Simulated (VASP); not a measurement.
TaRu:

```xyz
2
Lattice="1.6541 -2.3416 0.0000 1.6541 2.3416 0.0000 0.0000 0.0000 4.1624" Properties=species:S:1:pos:R:3 pbc="T T T"
Ta    1.6541    0.0000    2.0812
Ru    0.0000    0.0000    0.0000
```

The cell comes from a database or a generator and needn't be the stable form of this composition.

| Property | Result |
| --- | --- |
| Program | VASP 6.6.1 |
| Task | single point |
| Functional | PBE |
| Potentials or basis | VASP PAW PBE potentials, release 64 (Ta_pv, Ru_pv) |
| Cutoff | 520 eV |
| k mesh | 10 × 10 × 7 |
| Occupations | fermi-dirac, width 0.05 eV |
| Spin | no spin polarisation |

On this cell: pressure -0.5 GPa; largest force under 0.003 eV/Å; band gap on the k mesh none (metal or under the smearing width).

The same run follows on a disturbed copy (atoms moved at random, drawn with an rms of 0.05 Å):

```
Ta Ru
1.0
     1.65412   -2.34161    0.00000
     1.65412    2.34161    0.00000
     0.00000    0.00000    4.16242
Ta Ru
1 1
Cartesian
  1.6834 0.0026 2.0644
  -0.0193 -0.0762 -0.0576
```

**Question.** What changes?

**Answer.** The energy (extrapolated to zero smearing) moves by +12.6 meV/atom; pressure -0.1 GPa; largest force 0.545 eV/Å; band gap on the k mesh none (metal or under the smearing width).

Forces in eV/Å, atoms in the order of the input:
```
Ta  -0.219 -0.286 -0.409
Ru   0.219  0.286  0.409
```

Stress tensor (GPa, compression positive):
```
 0.86 -0.10  0.24
-0.10 -2.05  0.22
 0.24  0.22  0.97
```

Of two timed runs behind this (PBE single point; inputs of 2 atoms), the shorter took 53 s of wall time and the longer 1.7 min, on one MPI rank of Intel Xeon Platinum 8488C (Sapphire Rapids). Launch command: `mpirun -np 1 vasp_std > vasp.out`. The hosts were shared with other jobs, which can slow a run.
